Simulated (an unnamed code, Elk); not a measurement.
**What spin–orbit coupling does to the bands of ZnAg**

```yaml
crystal:
  lattice:
    - [3.15600, 0.00000, 0.00000]
    - [0.00000, 3.15600, 0.00000]
    - [0.00000, 0.00000, 3.15600]
  atoms:
    - { symbol: Zn, position: [0.50000, 0.50000, 0.50000] }
    - { symbol: Ag, position: [0.00000, 0.00000, 0.00000] }
```

Atoms are numbered in the order listed.

The cell is COD entry 9008800, as deposited and not checked against the literature; nothing was relaxed.

All numbers are computed: DFT, PBE, all-electron APW+lo, Dirac cores, scalar-relativistic bands (Elk 11.2.3 with local patches); DFT, PBE, all-electron APW+lo, Dirac cores, scalar-relativistic bands with second-variational spin-orbit coupling (Elk 11.2.3 with local patches).

The runs use a Γ-centred 9×9×9 k mesh, Fermi–Dirac smearing of 0.0816 eV, R·Kmax = 8 on the mean sphere radius, lmax = 10, no spin polarisation; the unnamed code's LAPW agrees with Elk's plain run of this crystal in finding no gap (where the two part, Elk's levels and gaps are left out).

Levels between -6 and 4 eV, each run counted from its own valence-band top where it has a gap, else its Fermi level. Scalar levels are listed once for both spins; with the coupling every spinor state is counted. Levels near the edges of the range can cross them.

**Question.** At Γ (0.000, 0.000, 0.000) the scalar-relativistic levels are -5.53 (×2), -4.38 (×3). What are they with spin–orbit coupling?

**Answer.** -5.58 (×4), -4.47 (×4), -4.16 (×2).

**Question.** At M (0.500, 0.500, 0.000) the scalar-relativistic levels are -5.20, -4.57 (×2), -4.02, -1.69 (×2), 1.34, 2.16. What are they with spin–orbit coupling?

**Answer.** -5.28 (×2), -4.59 (×2), -4.54 (×2), -3.98 (×2), -1.74 (×2), -1.63 (×2), 1.34 (×2), 2.15 (×2).

**Question.** At R (0.500, 0.500, 0.500) the scalar-relativistic levels are -4.00 (×2), 1.61. What are they with spin–orbit coupling?

**Answer.** -3.98 (×4), 1.61 (×2), 3.76 (×2).

Wall times with 2 atoms in the input: unnamed code, 16 s, on one thread (processor not recorded). The unnamed code was a development build.
